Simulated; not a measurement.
# MgSi (C2/m): further runs

The runs below take MgSi through phonons, elastic constants, with PBEsol.

Everything below comes from runs of the program. Logs are shortened: lines on timing, memory, paths and dates and some standing lists are left out, and cuts for length are marked.

**1. Starting point**

It takes space group C2/m (No. 12, monoclinic). The conventional cell has a = 10.661 Å, b = 2.966 Å, c = 4.776 Å, α = 90.00°, β = 110.25°, γ = 90.00°. Si (site symmetry m) has 2 Si at 2.58 Å and 5 Mg at 2.82 to 2.92 Å as nearest neighbours. Mg (site symmetry m) has 7 Si at 2.82 to 2.99 Å and 3 Mg at 2.97 to 3.07 Å as nearest neighbours.

The cell comes from a database or a generator and needn't be the stable form of this composition.

**2. Phonons, PBEsol**

File input.yaml:

```yaml
crystal:
  lattice:
    - [5.330401, -1.48281, 0.0]
    - [5.330401, 1.48281, 0.0]
    - [-1.652705, 0.0, 4.480628]
  atoms:
    - { symbol: Si, position: [0.347517, 0.347517, 0.158369] }
    - { symbol: Si, position: [0.652483, 0.652483, 0.841631] }
    - { symbol: Mg, position: [0.105793, 0.105793, 0.314048] }
    - { symbol: Mg, position: [0.894207, 0.894207, 0.685952] }
hamiltonian:
  xc: pbesol
  pseudopotentials: { kind: paw }
kpoints:
  mp_grid: { grid: [8, 8, 6] }
scf:
  occupations: { method: fermi_dirac, width: 0.05 }
phonons:
  method: dfpt
```

Potentials or basis: built-in PAW.

Run with:

```
$ dft run input.yaml --threads 2 --pin off --max-ram 5632MiB --backend cpu --events-out ev --progress --plain --runs-dir out
```

Standard output:

```text
Warning: RAYON_NUM_THREADS=2 ignored (pool sized by the plan → 2); use --threads N
zone centre: on kpoints.mp_grid the ground state, and the responses unless they are solved on pairs of k-points, stand on 114 of the mesh's 384 k-points, reduced under 2 symmetry operations, with k and −k counted as one. Each operation leaves every solved displacement unchanged or reverses it
Engine: dft, aarch64-unknown-linux-gnu
Pseudopotentials: kind: paw
Pseudopotential: Si, paw, valence charge 4, recommended cutoff 420 eV (normal), Si.paw
Pseudopotential: Mg, paw, valence charge 10, recommended cutoff 420 eV (normal), Mg.paw
Functional definition: PBEsol
  exchange = pbesol_x
  correlation = pbesol_c
Crystal: 4 atoms, lattice volume = 70.830 Å³
Basis set: ecut = 420 eV, 1375 PW (Γ), exchange–correlation on 80×80×64 points (8 copies of the dense FFT grid, shifted against one another)
Bands: 18, of which v1, the nominal top of the filled ones, is band 14 counted from 1 (13 counted from 0)
Symmetry: 4 space group operations
k-points: 114 of 384 (irreducible under 2 space group operations, time reversal used)
Non-local potential: Si, projectors of the file, l = 0: 2, l = 1: 2, l = 2: 2
Non-local potential: Mg, projectors of the file, l = 0: 3, l = 1: 2, l = 2: 1
PAW form: soft (Blöchl's): semilocal exchange-correlation on the pseudo side does not see the compensation charge
PAW frozen core: Si, regenerated for the run's functional, and the local potential with it (the file was generated under x = pbe(κ = 0.804, μ = 0.2195149727645171), c = pbe(β = 0.06672455060314922))
PAW frozen core: Mg, regenerated for the run's functional, and the local potential with it (the file was generated under x = pbe(κ = 0.804, μ = 0.2195149727645171), c = pbe(β = 0.06672455060314922))
PAW one-centre angular grid: Si, 110 points (default); XC on 64 Gauss nodes
PAW one-centre angular grid: Mg, 110 points (default); XC on 64 Gauss nodes
Initial density: superposition of atomic densities (neutral atoms: chi_scale 0, normalization atom), corrected by the library's trained network
Initial wavefunctions: pseudopotential atomic-orbital guess
Functional: x = pbesol(κ = 0.804, μ = 0.12345679012345678), c = pbesol(β = 0.046)
SCF iter   1: F=—  HF=-5066.988332 eV  |F-HF|=—  |Δ(HF+E_count)|=         —  Δρ=2.79e-3  dr2=1.16e-2  ethr=1.77e-3  ⟨swp⟩=5.6  Hψ=10535  notcnv=0
preconditioner: auto → Kerker (q_TF=auto, 2.337 Å⁻¹)  [metal: Δε(μ)=0.017 eV  Ē_g=6.998 eV  σ=0.050 eV  W_gap=0.09  n_scr=12 (ndim 8)  ℏωp=15.3 eV  f_vac=0.000  D(μ)=1.25/eV (n_scr^D=6)]
SCF iter   2: F=—  HF=-5066.985510 eV  |F-HF|=—  |Δ(HF+E_count)|=   2.82e-3  Δρ=1.72e-3  dr2=4.79e-3  ethr=4.15e-5  ⟨swp⟩=1.2  Hψ=2994  notcnv=0
SCF iter   3: F=—  HF=-5066.984110 eV  |F-HF|=—  |Δ(HF+E_count)|=   1.40e-3  Δρ=3.81e-4  dr2=8.34e-5  ethr=1.71e-5  ⟨swp⟩=2.5  Hψ=3081  notcnv=0
SCF iter   4: F=—  HF=-5066.984113 eV  |F-HF|=—  |Δ(HF+E_count)|=   2.66e-6  Δρ=3.95e-4  dr2=3.36e-5  ethr=2.98e-7  ⟨swp⟩=2.0  Hψ=3641  notcnv=0
SCF iter   5: F=—  HF=-5066.984056 eV  |F-HF|=—  |Δ(HF+E_count)|=   5.67e-5  Δρ=9.62e-5  dr2=3.04e-6  ethr=1.20e-7  ⟨swp⟩=2.0  Hψ=2997  notcnv=0
SCF iter   6: F=—  HF=-5066.984052 eV  |F-HF|=—  |Δ(HF+E_count)|=   4.15e-6  Δρ=9.27e-6  dr2=8.13e-8  ethr=1.09e-8  ⟨swp⟩=2.0  Hψ=3389  notcnv=0
SCF iter   7: F=—  HF=-5066.984052 eV  |F-HF|=—  |Δ(HF+E_count)|=   2.67e-8  Δρ=1.49e-6  dr2=1.94e-9  ethr=2.90e-10  ⟨swp⟩=2.0  Hψ=3642  notcnv=0
SCF iter   8: F=—  HF=-5066.984052 eV  |F-HF|=—  |Δ(HF+E_count)|=  5.68e-10  Δρ=1.97e-7  dr2=6.27e-11  ethr=6.93e-12  ⟨swp⟩=3.0  Hψ=3762  notcnv=0
SCF iter   9: F=-5066.984052 eV  HF=-5066.984052 eV  |F-HF|=2.73e-12  |Δ(HF+E_count)|=  1.36e-11  Δρ=6.36e-8  dr2=2.93e-12  ethr=1.00e-12  ⟨swp⟩=5.9  Hψ=8230  notcnv=0
SCF 1 converged in 9 iterations: F = -5066.984052 eV  dr2 = 2.93e-12
DFPT response loops at Γ: preconditioner auto → Kerker (q_TF=auto, 2.337 Å⁻¹) (partly filled bands, converged f_vac=0.000); β = 1.00, the filter's whole step (`scf.mixing.beta` (0.50) is not read by the response loops under this deck's `scf.mixing.preconditioner`; to damp them name `kerker` or `kerker_dos`, under which they read `scf.mixing.beta`, and type it under 1.00, their step now; both keys bind the ground state too); Broyden in place of MSR1
SCF converged after 9 iterations
Free energy (F): -5066.984052 eV
Harris-Foulkes:  -5066.984052 eV  (|F-HF|=2.73e-12)
Internal energy: -5066.973389 eV  (E = F + TS)
E sigma→0 (E₀):  -5066.978720 eV
Entropy (-TS):   -0.010663 eV (-2.666 meV/atom)
Fermi energy:    8.056675 eV
--- Per-component energies (eV) ---
  E_band       = -644.596138
  E_kinetic    = 231.290023
  E_local      = -3306.779322  (includes V_loc(G=0)·N_el)
  E_nonlocal   = 243.764527
  E_hartree    = 1206.812725
  E_xc         = -167.485866
  E_vxc        = -168.989026  (∫ρ·V_xc dr)
  E_paw        = -1559.319720  (= ΣΔE_a)
  E_vpaw       = -57.507863  (= ΣTr[D̂ρ^β])
  E_aug_tail   = 0.000010  (compensation charges beyond the density's cutoff)
  E_ewald      = -1715.436612
  E_core_change = 0.180846  (= ΣΔE_core)
  E_smearing   = -0.010663  (= −TS)
  E_closure    = 0.000000  (closes the sum)
  Σ components = -5066.984052   (vs F -5066.984052, Δ=0.00e0)
--- Band table (eV; the first three rows and the last of 114) ---
  k-point 0: bands = ["-67.6539", "-67.6522", "-34.6080", "-34.5945", "-34.5908", "-34.5867", "-34.5845", "-34.5844", "-3.4890", "1.3432", "2.8835", "4.7112", "5.1765", "7.1850", "7.5507", "11.5579", "13.7250", "13.8042"]
  k-point 1: bands = ["-67.6538", "-67.6523", "-34.6070", "-34.5955", "-34.5902", "-34.5874", "-34.5849", "-34.5839", "-3.3543", "0.8494", "3.2994", "3.8766", "5.1359", "7.8722", "8.8981", "11.5533", "11.5741", "13.9576"]
  k-point 2: bands = ["-67.6535", "-67.6526", "-34.6043", "-34.5976", "-34.5895", "-34.5889", "-34.5853", "-34.5835", "-3.0190", "0.0325", "3.0237", "3.7936", "5.2993", "9.0061", "10.1437", "11.3870", "11.5478", "14.3159"]
  k-point 113: bands = ["-67.6536", "-67.6525", "-34.6083", "-34.5962", "-34.5891", "-34.5867", "-34.5848", "-34.5840", "-2.7640", "0.5119", "1.3881", "2.5754", "7.9350", "9.6843", "11.5636", "11.7962", "11.9170", "13.9215"]
--- Phonons (Γ-DFPT): 6 representative perturbations + reference, on 114 of 384 k-points (Σ response iterations 18) ---
  k mesh reduced under 2 symmetry operations, with k and −k counted as one. Each operation leaves every solved displacement unchanged or reverses it
  ASR residual: 6.011e-5 → 0.000e0 eV/Å²; symmetrization residual: 6.612e-6 eV/Å²
  ASR residual per site (eV/Å²): 2.27e-5 2.27e-5 6.01e-5 6.01e-5
  Γ frequencies (cm⁻¹): 0.00 0.00 0.00 56.51 143.17 152.62 170.25 170.68 193.82 289.09 292.66 344.12
  non-analytic LO–TO correction: not included (Born effective charges unavailable; polar crystals: no LO–TO splitting at Γ)
```

Run time: 61 s. Hardware: 2 threads of Arm Neoverse V1, shared host; peak memory 0.71 GiB.

What came out:

```yaml
Free_energy: -5066.9841 eV
Band_gap_on_the_k_mesh: none (metal or under the smearing width)
Highest_phonon_frequency_at_Γ: 344 cm⁻¹
```

Phonon frequencies in cm⁻¹ (negative: imaginary):
```csv
q point,frequencies
"(0.000, 0.000, 0.000)",0 0 0 57 143 153 170 171 194 289 293 344
```

Caveat: the PAW data sets come from PBE, with cores solved anew for the run's functional, which leaves a small shift of forces and pressure.

**3. Elastic constants, PBEsol**

input.yaml: that of step 2 with these lines changed.

```diff
@@ -17,3 +17,7 @@
   occupations: { method: fermi_dirac, width: 0.05 }
-phonons:
-  method: dfpt
+output:
+  forces: true
+  stress: true
+elastic:
+  mode: relaxed_ion
+  stencil: two_point
```

Potentials or basis: built-in PAW.

Run with:

```
$ dft run input.yaml --threads 2 --pin off --max-ram 5632MiB --backend cpu --events-out ev --progress --plain --runs-dir out
```

Standard output:

```text
Warning: RAYON_NUM_THREADS=2 ignored (pool sized by the plan → 2); use --threads N
Engine: dft, aarch64-unknown-linux-gnu
Pseudopotentials: kind: paw
Pseudopotential: Si, paw, valence charge 4, recommended cutoff 420 eV (normal), Si.paw
Pseudopotential: Mg, paw, valence charge 10, recommended cutoff 420 eV (normal), Mg.paw
Functional definition: PBEsol
  exchange = pbesol_x
  correlation = pbesol_c
Crystal: 4 atoms, lattice volume = 70.830 Å³
Basis set: ecut = 420 eV, 1375 PW (Γ), exchange–correlation on 80×80×64 points (8 copies of the dense FFT grid, shifted against one another)
Bands: 18, of which v1, the nominal top of the filled ones, is band 14 counted from 1 (13 counted from 0)
Symmetry: 4 space group operations
Space group: C2/m (ITA 12), of the structure as read, at distance tolerance 4.1e-5 Å
k-points: 114 of 384
Non-local potential: Si, projectors of the file, l = 0: 2, l = 1: 2, l = 2: 2
Non-local potential: Mg, projectors of the file, l = 0: 3, l = 1: 2, l = 2: 1
PAW form: soft (Blöchl's): semilocal exchange-correlation on the pseudo side does not see the compensation charge
PAW frozen core: Si, regenerated for the run's functional, and the local potential with it (the file was generated under x = pbe(κ = 0.804, μ = 0.2195149727645171), c = pbe(β = 0.06672455060314922))
[... 791 lines left out ...]
  moduli (Voigt/Reuss/Hill, GPa): K = 60.51/57.82/59.17   G = 30.34/19.93/25.13   E = 66.05   ν = 0.314
  mechanically stable: yes (min eigenvalue of sym C = 9.54 GPa)
  strain η (Voigt 11):  stress-route row diagonal C_11 = 86.28 GPa, energy-path curvature d²(F+E_count+ΔE)/dδ²/Ω₀ = 86.26 GPa
         δ    σ_11 (GPa)             F (eV)   n_scf  n_hpsi   n_pw
    -2.000e-3       0.2570       -5066.9852016       9   35877   1400   relax 3 steps, max|allowed force component| 1.32e-6 eV/Å
     2.000e-3       0.6021       -5066.9844440       8   35170   1403   relax 3 steps, max|allowed force component| 3.92e-6 eV/Å
  strain η (Voigt 22):  stress-route row diagonal C_22 = 166.36 GPa, energy-path curvature d²(F+E_count+ΔE)/dδ²/Ω₀ = 166.38 GPa
         δ    σ_22 (GPa)             F (eV)   n_scf  n_hpsi   n_pw
    -2.000e-3       2.5241       -5066.9872802       9   35916   1399   relax 2 steps, max|allowed force component| 3.99e-5 eV/Å
     2.000e-3       3.1895       -5066.9822244       9   36055   1403   relax 2 steps, max|allowed force component| 2.46e-5 eV/Å
  strain η (Voigt 33):  stress-route row diagonal C_33 = 127.38 GPa, energy-path curvature d²(F+E_count+ΔE)/dδ²/Ω₀ = 127.38 GPa
         δ    σ_33 (GPa)             F (eV)   n_scf  n_hpsi   n_pw
    -2.000e-3       0.0904       -5066.9850915       9   36053   1398   relax 3 steps, max|allowed force component| 7.01e-7 eV/Å
     2.000e-3       0.5999       -5066.9844802       9   35932   1403   relax 3 steps, max|allowed force component| 1.14e-5 eV/Å
  strain η (Voigt 23):  stress-route row diagonal C_44 = 18.05 GPa, energy-path curvature d²(F+E_count+ΔE)/dδ²/Ω₀ = 17.25 GPa
         δ    σ_23 (GPa)             F (eV)   n_scf  n_hpsi   n_pw
    -2.000e-3      -0.0361       -5066.9848836       9   61895   1401   relax 8 steps, max|allowed force component| 1.17e-5 eV/Å
     2.000e-3       0.0361       -5066.9848836       9   61606   1401   relax 6 steps, max|allowed force component| 8.17e-6 eV/Å
  strain η (Voigt 13):  stress-route row diagonal C_55 = 20.45 GPa, energy-path curvature d²(F+E_count+ΔE)/dδ²/Ω₀ = 20.23 GPa
         δ    σ_13 (GPa)             F (eV)   n_scf  n_hpsi   n_pw
    -2.000e-3       0.5241       -5066.9853817       9   35937   1401   relax 3 steps, max|allowed force component| 1.50e-6 eV/Å
     2.000e-3       0.6059       -5066.9843806       9   36027   1401   relax 3 steps, max|allowed force component| 7.61e-6 eV/Å
  strain η (Voigt 12):  stress-route row diagonal C_66 = 13.97 GPa, energy-path curvature d²(F+E_count+ΔE)/dδ²/Ω₀ = 13.14 GPa
         δ    σ_12 (GPa)             F (eV)   n_scf  n_hpsi   n_pw
    -2.000e-3      -0.0279       -5066.9848878       9   61563   1401   relax 7 steps, max|allowed force component| 1.09e-5 eV/Å
     2.000e-3       0.0279       -5066.9848878       9   61441   1401   relax 6 steps, max|allowed force component| 9.08e-6 eV/Å
```

elastic_members.tsv:

```text
# convention: tension-positive GPa; Voigt order 11 22 33 23 13 12; engineering shear strains; stresses and constants hold the Pulay correction, whose part of sigma0, of c and of each member's stress the lines and columns named pulay_correction_..._gpa give (of c_energy it is that of c and, on the columns of strains 1 to 3, that of sigma0; of a layer's constants it is that of c in the plane, times a tenth of its plane spacing in ang); where a line pulay_correction_withheld stands none holds it
[... 22 lines left out ...]
5	2.0000000000e-3	4.2790232521e-1	2.8597666457e0	3.4512109645e-1	1.2273211235e-2	5.6574659646e-1	2.7938233159e-2	-5.0669848878e3	-5.0669795092e3	9	61441	1401	6	9.0752183282e-6	0.0000000000e0	-1.5220501561e-2	-1.4759295392e-2	-1.6148385822e-2	-3.1497649721e-5	2.9181873876e-4	2.1210130307e-5	1.2421691645e-5	0.0000000000e0
```

Wall time 5.8 min (2 threads of Arm Neoverse V1, shared host); peak memory 0.53 GiB.

What came out:

```
Free energy            : -5066.9849 eV
Pressure               : -1.2 GPa
Band gap on the k mesh : none (metal or under the smearing width)
Voigt bulk modulus     : 61 GPa
```

Elastic tensor in Voigt notation (GPa, in the Cartesian axes of the cell as first typed):
```
 86  21  47   0  -4   0
 18 166  14   0  -7   0
 47  17 127   0   3   0
  0   0   0  18   0   6
 -5  -8   2   0  20   0
  0   0   0   6   0  14
```

Caveat: elastic constants of metals need much finer meshes, so these are rough; the PAW data sets come from PBE, with cores solved anew for the run's functional, which leaves a small shift of forces and pressure.
